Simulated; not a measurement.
A surface is cut from this relaxed crystal of CaF2:

```cif
data_structure
_symmetry_space_group_name_H-M 'Fm-3m'
_symmetry_Int_Tables_number 225
_cell_length_a 5.4208
_cell_length_b 5.4208
_cell_length_c 5.4208
_cell_angle_alpha 90.000
_cell_angle_beta 90.000
_cell_angle_gamma 90.000
_cell_volume 159.29
loop_
_atom_site_label
_atom_site_type_symbol
_atom_site_symmetry_multiplicity
_atom_site_Wyckoff_symbol
_atom_site_fract_x
_atom_site_fract_y
_atom_site_fract_z
_atom_site_occupancy
Ca1 Ca 4 a 0.00000 0.00000 0.00000 1
F1 F 8 c 0.25000 0.75000 0.75000 1
```

Miller indices refer to the conventional cell of Fm-3m (No. 225), a = 5.421 Å, b = 5.421 Å, c = 5.421 Å, α = 90.00°, β = 90.00°, γ = 90.00°. The bulk's gap is 7.25 eV.

The (111) slab of 12 planes, 11.0 Å thick with 15 Å of vacuum as cut; outer planes F (top) and F (bottom).

All numbers below come from DFT PBEsol, scalar-relativistic, plane waves, PAW. Settings: cutoff 420 eV, Γ-centred mesh 9×9×1 on the computed 12-atom cell, Gaussian smearing of 0.05 eV; no spin polarisation. A dipole correction removes the field between periodic images along c.

With the atoms at the bulk's places:

- Surface energy (mean of both faces): 0.42 J/m²
- Gap of the slab on the mesh: 6.81 eV
- Bulk valence band top under the vacuum level: 8.10 eV
- Bulk conduction band bottom under the vacuum level: 0.85 eV

Problem. What changes when all atoms relax within this surface cell and its symmetry?

Solution. The energy falls by 0.002 J/m² a face, and the largest move is 0.01 Å.

For the relaxed slab, the surface energy (mean of both faces) is 0.42 J/m² and the gap of the slab on the mesh is 6.85 eV. The bulk valence band top under the vacuum level is 8.21 eV. The bulk conduction band bottom under the vacuum level is 0.96 eV.

| plane (bottom to top) | atoms | spacing to next, bulk (Å) | relaxed (Å) | change (%) |
| --- | --- | --- | --- | --- |
| 1 | F | 0.782 | 0.797 | +1.9 |
| 2 | Ca | 0.782 | 0.786 | +0.5 |
| 3 | F | 1.565 | 1.544 | -1.4 |
| 4 | F | 0.782 | 0.788 | +0.7 |
| 5 | Ca | 0.782 | 0.783 | 0.0 |
| 6 | F | 1.565 | 1.566 | +0.1 |
| 7 | F | 0.782 | 0.783 | 0.0 |
| 8 | Ca | 0.782 | 0.788 | +0.7 |
| 9 | F | 1.565 | 1.544 | -1.4 |
| 10 | F | 0.782 | 0.786 | +0.5 |
| 11 | Ca | 0.782 | 0.797 | +1.9 |
| 12 | F |  |  |  |

An odd mesh misses points on the zone edge, so a gap read on it can be too wide.

Wall times, where recorded: PBEsol cell relaxation (3 atoms), 13 s on one thread; PBEsol single point (2 runs, 3 to 12 atoms), 1.4 to 42 s each on 1 to 2 threads; PBEsol relaxation (12 atoms), 90 s on one thread. They ran on various AMD EPYC and Intel Xeon processors. Launch command of the longest: `dft run input.yaml --threads 1 --pin off --max-ram 2560MiB --backend cpu --events-out ev --progress --plain --runs-dir out`. Each time covers all that its run computed. The hosts were shared, and the program was a development build.
